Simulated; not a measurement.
# SiRu (Pm-3m): equation of state

Aim: energy against volume of SiRu in PBE, for its equilibrium volume and stiffness.

Everything below comes from runs of the program. Logs are shortened: lines on timing, memory, paths and dates and some standing lists are left out, and cuts for length are marked.

## (1) Starting point

The structure is cubic, space group Pm-3m (No. 221). The conventional cell has a = 2.916 Å, b = 2.916 Å, c = 2.916 Å, α = 90.00°, β = 90.00°, γ = 90.00°. Around Ru (site symmetry m-3m) lie 8 Si at 2.53 Å. Around Si (site symmetry m-3m) lie 8 Ru at 2.53 Å.

The cell comes from a database or a generator and needn't be the stable form of this composition.

## (2) Single point, PBE, 11.66 Å³/atom (volume scaled by 0.94)

The input, input.yaml:

```yaml
crystal:
  lattice:
    - [2.8565946303, 0.0, 0.0]
    - [0.0, 2.8565946303, 0.0]
    - [0.0, 0.0, 2.8565946303]
  atoms:
    - { symbol: Ru, position: [0.0, 0.0, 0.0] }
    - { symbol: Si, position: [0.5, 0.5, 0.5] }
hamiltonian:
  xc: pbe
  pseudopotentials: { kind: paw }
kpoints:
  mp_grid: { grid: [9, 9, 9] }
scf:
  occupations: { method: fermi_dirac, width: 0.05 }
output:
  forces: true
  stress: true
  eigenvalues: true
```

Potentials or basis: built-in PAW.

Command:

```console
$ dft run input.yaml --threads 1 --pin off --max-ram 2560MiB --backend cpu --events-out ev --progress --plain --runs-dir out
```

Log:

```text
Warning: RAYON_NUM_THREADS=1 ignored (pool sized by the plan → 1); use --threads N
Engine: dft, aarch64-unknown-linux-gnu
Pseudopotentials: kind: paw
Pseudopotential: Ru, paw, valence charge 16, recommended cutoff 420 eV (normal), Ru.paw
Pseudopotential: Si, paw, valence charge 4, recommended cutoff 420 eV (normal), Si.paw
Functional definition: PBE
  parameter kappa = 0.804
  parameter beta = 0.06672455060314922
  exchange = pbe_x(kappa = kappa, mu = beta*pi^2/3)
  correlation = pbe_c(beta = beta)
Crystal: 2 atoms, lattice volume = 23.310 Å³
Basis set: ecut = 420 eV, 461 PW (Γ), exchange–correlation on 40×40×40 points (8 copies of the dense FFT grid, shifted against one another)
Bands: 14, of which v1, the nominal top of the filled ones, is band 10 counted from 1 (9 counted from 0)
Symmetry: 48 space group operations
Space group: Pm-3m (ITA 221), of the structure as read, at distance tolerance 2.9e-5 Å
k-points: 35 of 729
Non-local potential: Ru, projectors of the file, l = 0: 3, l = 1: 2, l = 2: 2, l = 3: 1
Non-local potential: Si, projectors of the file, l = 0: 2, l = 1: 2, l = 2: 2
PAW form: soft (Blöchl's): semilocal exchange-correlation on the pseudo side does not see the compensation charge
PAW one-centre angular grid: Ru, 590 points (default); XC on 64 Gauss nodes
PAW one-centre angular grid: Si, 110 points (default); XC on 64 Gauss nodes
Initial density: superposition of atomic densities (neutral atoms: chi_scale 0, normalization atom), corrected by the library's trained network
Initial wavefunctions: pseudopotential atomic-orbital guess
Functional: x = pbe(κ = 0.804, μ = 0.2195149727645171), c = pbe(β = 0.06672455060314922)
SCF iter   1: F=—  HF=-6515.600922 eV  |F-HF|=—  |Δ(HF+E_count)|=         —  Δρ=7.78e-3  dr2=1.69e-2  ethr=1.77e-3  ⟨swp⟩=5.2  Hψ=2745  notcnv=0
preconditioner: auto → none  [insulator: Δε(μ)=0.227 eV  Ē_g=9.568 eV  σ=0.050 eV  W_gap=0.70  n_scr=6 (ndim 8)  ℏωp=26.6 eV  f_vac=0.000  D(μ)=0.38/eV (n_scr^D=0)  ε∞_Penn≈8.8]
SCF iter   2: F=—  HF=-6515.595850 eV  |F-HF|=—  |Δ(HF+E_count)|=   5.07e-3  Δρ=2.64e-3  dr2=1.38e-3  ethr=8.45e-5  ⟨swp⟩=1.9  Hψ=870  notcnv=0
SCF iter   3: F=—  HF=-6515.595147 eV  |F-HF|=—  |Δ(HF+E_count)|=   7.03e-4  Δρ=5.82e-4  dr2=4.72e-5  ethr=6.90e-6  ⟨swp⟩=1.9  Hψ=534  notcnv=0
SCF iter   4: F=—  HF=-6515.595177 eV  |F-HF|=—  |Δ(HF+E_count)|=   3.08e-5  Δρ=7.63e-5  dr2=4.71e-7  ethr=2.36e-7  ⟨swp⟩=2.4  Hψ=713  notcnv=0
iter 5 did not close the SCF: its close was put off for the readings that it lacked (scf_convergence_deferred on its scf_iter line)
SCF iter   5: F=-6515.595177 eV  HF=-6515.595177 eV  |F-HF|=1.97e-9  |Δ(HF+E_count)|=   1.11e-7  Δρ=7.75e-6  dr2=3.70e-9  ethr=2.36e-9  ⟨swp⟩=2.5  Hψ=791  notcnv=0
SCF iter   6: F=-6515.595177 eV  HF=-6515.595177 eV  |F-HF|=1.96e-10  |Δ(HF+E_count)|=   3.09e-9  Δρ=1.14e-6  dr2=2.66e-10  ethr=1.85e-11  ⟨swp⟩=1.8  Hψ=1511  notcnv=0
SCF 1 converged in 6 iterations: F = -6515.595177 eV  dr2 = 2.66e-10
SCF converged after 6 iterations
Free energy (F): -6515.595177 eV
Harris-Foulkes:  -6515.595177 eV  (|F-HF|=1.96e-10)
Internal energy: -6515.591489 eV  (E = F + TS)
E sigma→0 (E₀):  -6515.593333 eV
Entropy (-TS):   -0.003689 eV (-1.844 meV/atom)
Fermi energy:    21.226936 eV
--- Per-component energies (eV) ---
  E_band       = -41.093697
  E_kinetic    = 568.019831
  E_local      = -1587.269103  (includes V_loc(G=0)·N_el)
  E_nonlocal   = 369.085536
  E_hartree    = 563.686391
  E_xc         = -250.877465
  E_vxc        = -292.942684  (∫ρ·V_xc dr)
  E_paw        = -3974.398242  (= ΣΔE_a)
  E_vpaw       = -225.359165  (= ΣTr[D̂ρ^β])
  E_aug_tail   = -0.000163  (compensation charges beyond the density's cutoff)
  E_ewald      = -2203.838274
  E_smearing   = -0.003689  (= −TS)
  E_closure    = 0.000000  (closes the sum)
  Σ components = -6515.595177   (vs F -6515.595177, Δ=0.00e0)
--- Forces (eV/Å), atoms counted from 1 ---
  atom   1  Ru    -0.00000000     0.00000000     0.00000000
  atom   2  Si    -0.00000000     0.00000000     0.00000000
  max |Σ_I F_I| component: 1.00e-30 eV/Å
--- Stress (GPa, compression-positive) ---
       25.771512      -0.000000       0.000000
       -0.000000      25.771512       0.000000
        0.000000       0.000000      25.771512
  P = ⅓ Tr σ = 25.7715 GPa (257.715 kbar)
--- Band table (eV; the first three rows and the last of 35) ---
  k-point 0: bands = ["-51.9060", "-21.8333", "-21.8333", "-21.8333", "7.4006", "15.4889", "15.4889", "20.1413", "20.1413", "20.1413", "23.9187", "23.9187", "23.9187", "30.7616"]
  k-point 1: bands = ["-51.9025", "-21.8757", "-21.8296", "-21.8296", "7.6559", "15.5171", "15.5959", "19.6327", "19.6327", "20.1833", "23.1228", "24.6030", "24.6030", "30.0953"]
  k-point 2: bands = ["-51.8936", "-21.9820", "-21.8202", "-21.8202", "8.3942", "15.3081", "15.8860", "18.7219", "18.7219", "20.2921", "22.0258", "26.0608", "26.0608", "28.6653"]
  k-point 34: bands = ["-51.8208", "-22.0878", "-22.0866", "-22.0866", "13.1650", "13.6011", "13.6011", "18.7203", "21.3766", "21.3766", "22.8151", "24.4682", "24.4682", "28.3262"]
```

Run time: 1.4 s. Hardware: 1 thread of Arm Neoverse N1, shared host; peak memory 0.27 GiB.

Results:

* Free energy: -6515.5952 eV
* Pressure: 25.8 GPa
* Band gap on the k mesh: none (metal or under the smearing width)

## (3) Single point, PBE, 11.90 Å³/atom (volume scaled by 0.96)

Changes to input.yaml since step 2:

```diff
@@ -2,5 +2,5 @@
   lattice:
-    - [2.8565946303, 0.0, 0.0]
-    - [0.0, 2.8565946303, 0.0]
-    - [0.0, 0.0, 2.8565946303]
+    - [2.8767121567, 0.0, 0.0]
+    - [0.0, 2.8767121567, 0.0]
+    - [0.0, 0.0, 2.8767121567]
   atoms:
```

Potentials or basis: built-in PAW.

Command:

```console
$ dft run input.yaml --threads 1 --pin off --max-ram 2560MiB --backend cpu --events-out ev --progress --plain --runs-dir out
```

It took 1.4 s on 1 thread of Arm Neoverse N1, shared host; peak memory 0.27 GiB.

Results (log left out):

| Quantity | Value |
| --- | --- |
| Free energy | -6515.6634 eV |
| Pressure | 18.4 GPa |
| Band gap on the k mesh | none (metal or under the smearing width) |

## (4) Single point, PBE, 12.15 Å³/atom (volume scaled by 0.98)

Changes to input.yaml since step 3:

```diff
@@ -2,5 +2,5 @@
   lattice:
-    - [2.8767121567, 0.0, 0.0]
-    - [0.0, 2.8767121567, 0.0]
-    - [0.0, 0.0, 2.8767121567]
+    - [2.8965521778, 0.0, 0.0]
+    - [0.0, 2.8965521778, 0.0]
+    - [0.0, 0.0, 2.8965521778]
   atoms:
```

Command:

```console
$ dft run input.yaml --threads 1 --pin off --max-ram 2560MiB --backend cpu --events-out ev --progress --plain --runs-dir out
```

Run time: 1.4 s. Hardware: 1 thread of Arm Neoverse N1, shared host; peak memory 0.27 GiB.

The run converged. Its results:

```yaml
Free_energy: -6515.7099 eV
Pressure: 11.7 GPa
Band_gap_on_the_k_mesh: none (metal or under the smearing width)
```

## (5) Single point, PBE, 12.40 Å³/atom

Changes to input.yaml since step 4:

```diff
@@ -2,5 +2,5 @@
   lattice:
-    - [2.8965521778, 0.0, 0.0]
-    - [0.0, 2.8965521778, 0.0]
-    - [0.0, 0.0, 2.8965521778]
+    - [2.91612407, 0.0, 0.0]
+    - [0.0, 2.91612407, 0.0]
+    - [0.0, 0.0, 2.91612407]
   atoms:
```

Command:

```console
$ dft run input.yaml --threads 1 --pin off --max-ram 2560MiB --backend cpu --events-out ev --progress --plain --runs-dir out
```

It took 1.4 s on 1 thread of Arm Neoverse N1, shared host; peak memory 0.27 GiB.

The run converged. Its results:

```yaml
Free_energy: -6515.7367 eV
Pressure: 5.7 GPa
Band_gap_on_the_k_mesh: none (metal or under the smearing width)
```

## (6) Single point, PBE, 12.65 Å³/atom (volume scaled by 1.02)

Changes to input.yaml since step 5:

```diff
@@ -2,5 +2,5 @@
   lattice:
-    - [2.91612407, 0.0, 0.0]
-    - [0.0, 2.91612407, 0.0]
-    - [0.0, 0.0, 2.91612407]
+    - [2.9354367128, 0.0, 0.0]
+    - [0.0, 2.9354367128, 0.0]
+    - [0.0, 0.0, 2.9354367128]
   atoms:
@@ -19 +19,5 @@
   eigenvalues: true
+  write_density: true
+  write_potential: true
+  elf: true
+  volumetric_format: npy
```

Potentials or basis: built-in PAW.

Command:

```console
$ dft run input.yaml --threads 1 --pin off --max-ram 2560MiB --backend cpu --events-out ev --progress --plain --runs-dir out
```

Wall time 1.8 s (1 thread of Arm Neoverse N1, shared host); peak memory 0.27 GiB.

The run converged. Its results:

```
Free energy            : -6515.7460 eV
Pressure               : 0.3 GPa
Band gap on the k mesh : none (metal or under the smearing width)
```

## (7) Single point, PBE, 12.89 Å³/atom (volume scaled by 1.04)

The input, input.yaml:

```yaml
crystal:
  lattice:
    - [2.9544985242, 0.0, 0.0]
    - [0.0, 2.9544985242, 0.0]
    - [0.0, 0.0, 2.9544985242]
  atoms:
    - { symbol: Ru, position: [0.0, 0.0, 0.0] }
    - { symbol: Si, position: [0.5, 0.5, 0.5] }
hamiltonian:
  xc: pbe
  pseudopotentials: { kind: paw }
kpoints:
  mp_grid: { grid: [9, 9, 9] }
scf:
  occupations: { method: fermi_dirac, width: 0.05 }
output:
  forces: true
  stress: true
  eigenvalues: true
```

Potentials or basis: built-in PAW.

Command:

```console
$ dft run input.yaml --threads 1 --pin off --max-ram 2560MiB --backend cpu --events-out ev --progress --plain --runs-dir out
```

Log:

```text
Warning: RAYON_NUM_THREADS=1 ignored (pool sized by the plan → 1); use --threads N
Engine: dft, aarch64-unknown-linux-gnu
Pseudopotentials: kind: paw
Pseudopotential: Ru, paw, valence charge 16, recommended cutoff 420 eV (normal), Ru.paw
Pseudopotential: Si, paw, valence charge 4, recommended cutoff 420 eV (normal), Si.paw
Functional definition: PBE
  parameter kappa = 0.804
  parameter beta = 0.06672455060314922
  exchange = pbe_x(kappa = kappa, mu = beta*pi^2/3)
  correlation = pbe_c(beta = beta)
Crystal: 2 atoms, lattice volume = 25.790 Å³
Basis set: ecut = 420 eV, 485 PW (Γ), exchange–correlation on 40×40×40 points (8 copies of the dense FFT grid, shifted against one another)
Bands: 14, of which v1, the nominal top of the filled ones, is band 10 counted from 1 (9 counted from 0)
Symmetry: 48 space group operations
Space group: Pm-3m (ITA 221), of the structure as read, at distance tolerance 3.0e-5 Å
k-points: 35 of 729
Non-local potential: Ru, projectors of the file, l = 0: 3, l = 1: 2, l = 2: 2, l = 3: 1
Non-local potential: Si, projectors of the file, l = 0: 2, l = 1: 2, l = 2: 2
PAW form: soft (Blöchl's): semilocal exchange-correlation on the pseudo side does not see the compensation charge
PAW one-centre angular grid: Ru, 590 points (default); XC on 64 Gauss nodes
PAW one-centre angular grid: Si, 110 points (default); XC on 64 Gauss nodes
Initial density: superposition of atomic densities (neutral atoms: chi_scale 0, normalization atom), corrected by the library's trained network
Initial wavefunctions: pseudopotential atomic-orbital guess
Functional: x = pbe(κ = 0.804, μ = 0.2195149727645171), c = pbe(β = 0.06672455060314922)
SCF iter   1: F=—  HF=-6515.741720 eV  |F-HF|=—  |Δ(HF+E_count)|=         —  Δρ=5.67e-3  dr2=9.04e-3  ethr=1.77e-3  ⟨swp⟩=5.2  Hψ=2712  notcnv=0
preconditioner: auto → none  [insulator: Δε(μ)=0.184 eV  Ē_g=8.685 eV  σ=0.050 eV  W_gap=0.62  n_scr=6 (ndim 8)  ℏωp=25.3 eV  f_vac=0.000  D(μ)=0.38/eV (n_scr^D=0)  ε∞_Penn≈9.5]
SCF iter   2: F=—  HF=-6515.739679 eV  |F-HF|=—  |Δ(HF+E_count)|=   2.04e-3  Δρ=2.11e-3  dr2=9.14e-4  ethr=4.52e-5  ⟨swp⟩=2.0  Hψ=823  notcnv=0
SCF iter   3: F=—  HF=-6515.739439 eV  |F-HF|=—  |Δ(HF+E_count)|=   2.40e-4  Δρ=4.25e-4  dr2=3.06e-5  ethr=4.57e-6  ⟨swp⟩=1.3  Hψ=529  notcnv=0
SCF iter   4: F=—  HF=-6515.739448 eV  |F-HF|=—  |Δ(HF+E_count)|=   8.75e-6  Δρ=4.20e-5  dr2=1.21e-7  ethr=1.53e-7  ⟨swp⟩=2.1  Hψ=609  notcnv=0
iter 5 did not close the SCF: its close was put off for the readings that it lacked (scf_convergence_deferred on its scf_iter line)
SCF iter   5: F=-6515.739448 eV  HF=-6515.739448 eV  |F-HF|=6.04e-10  |Δ(HF+E_count)|=   1.55e-7  Δρ=5.48e-6  dr2=3.23e-9  ethr=6.05e-10  ⟨swp⟩=2.0  Hψ=840  notcnv=0
SCF iter   6: F=-6515.739448 eV  HF=-6515.739448 eV  |F-HF|=6.37e-12  |Δ(HF+E_count)|=  8.34e-10  Δρ=3.94e-7  dr2=6.29e-12  ethr=1.61e-11  ⟨swp⟩=1.1  Hψ=1488  notcnv=0
SCF 1 converged in 6 iterations: F = -6515.739448 eV  dr2 = 6.29e-12
SCF converged after 6 iterations
Free energy (F): -6515.739448 eV
Harris-Foulkes:  -6515.739448 eV  (|F-HF|=6.37e-12)
Internal energy: -6515.736237 eV  (E = F + TS)
E sigma→0 (E₀):  -6515.737842 eV
Entropy (-TS):   -0.003212 eV (-1.606 meV/atom)
Fermi energy:    18.798222 eV
--- Per-component energies (eV) ---
  E_band       = -81.738906
  E_kinetic    = 560.811724
  E_local      = -1687.011830  (includes V_loc(G=0)·N_el)
  E_nonlocal   = 368.057521
  E_hartree    = 595.266235
  E_xc         = -248.151526
  E_vxc        = -289.303653  (∫ρ·V_xc dr)
  E_paw        = -3973.898978  (= ΣΔE_a)
  E_vpaw       = -224.824978  (= ΣTr[D̂ρ^β])
  E_aug_tail   = -0.000204  (compensation charges beyond the density's cutoff)
  E_ewald      = -2130.809180
  E_smearing   = -0.003212  (= −TS)
  E_closure    = -0.000000  (closes the sum)
  Σ components = -6515.739448   (vs F -6515.739448, Δ=0.00e0)
--- Forces (eV/Å), atoms counted from 1 ---
  atom   1  Ru    -0.00000000     0.00000000     0.00000000
  atom   2  Si    -0.00000000     0.00000000     0.00000000
  max |Σ_I F_I| component: 2.49e-30 eV/Å
--- Stress (GPa, compression-positive) ---
       -4.489402       0.000000       0.000000
        0.000000      -4.489402       0.000000
       -0.000000       0.000000      -4.489402
  P = ⅓ Tr σ = -4.4894 GPa (-44.894 kbar)
--- Band table (eV; the first three rows and the last of 35) ---
  k-point 0: bands = ["-54.1231", "-24.0612", "-24.0612", "-24.0612", "5.8576", "13.8798", "13.8798", "17.8661", "17.8661", "17.8661", "21.2949", "21.2949", "21.2949", "27.9909"]
  k-point 1: bands = ["-54.1209", "-24.0901", "-24.0587", "-24.0587", "6.0888", "13.8779", "13.9730", "17.4212", "17.4212", "17.9011", "20.5149", "21.9118", "21.9118", "27.4591"]
  k-point 2: bands = ["-54.1153", "-24.1626", "-24.0523", "-24.0523", "6.7607", "13.5831", "14.2244", "16.6218", "16.6218", "17.9916", "19.4674", "23.2449", "23.2449", "26.2747"]
  k-point 34: bands = ["-54.0697", "-24.2384", "-24.2376", "-24.2376", "11.5640", "12.0578", "12.0578", "16.0413", "18.9392", "18.9392", "20.3617", "21.8613", "21.8613", "25.1482"]
```

Run time: 1.4 s. Hardware: 1 thread of Arm Neoverse N1, shared host; peak memory 0.27 GiB.

What came out:

```
Free energy            : -6515.7394 eV
Pressure               : -4.5 GPa
Band gap on the k mesh : none (metal or under the smearing width)
```

## (8) Single point, PBE, 13.14 Å³/atom (volume scaled by 1.06)

Changes to input.yaml since step 7:

```diff
@@ -2,5 +2,5 @@
   lattice:
-    - [2.9544985242, 0.0, 0.0]
-    - [0.0, 2.9544985242, 0.0]
-    - [0.0, 0.0, 2.9544985242]
+    - [2.9733174935, 0.0, 0.0]
+    - [0.0, 2.9733174935, 0.0]
+    - [0.0, 0.0, 2.9733174935]
   atoms:
@@ -19 +19,5 @@
   eigenvalues: true
+  write_density: true
+  write_potential: true
+  elf: true
+  volumetric_format: npy
```

Command:

```console
$ dft run input.yaml --threads 1 --pin off --max-ram 2560MiB --backend cpu --events-out ev --progress --plain --runs-dir out
```

Run time: 1.8 s. Hardware: 1 thread of Arm Neoverse N1, shared host; peak memory 0.27 GiB.

Results (log left out):

```
Free energy            : -6515.7187 eV
Pressure               : -8.8 GPa
Band gap on the k mesh : none (metal or under the smearing width)
```

## (9) Equation of state, PBE

Potentials or basis: built-in PAW.

No new run: the results of the series are fitted here.

What came out:

```yaml
Equilibrium_volume: 12.66 Å³/atom
Bulk_modulus: 259 GPa
Pressure_derivative_of_the_bulk_modulus: 4.4
```

Energy against volume, from the lowest point:
```
volume (Å³/atom)  energy (meV/atom)
          11.655              75.41
          11.903              41.32
          12.151              18.07
          12.399               4.63
          12.647               0.00
          12.895               3.27
          13.143              13.63
```
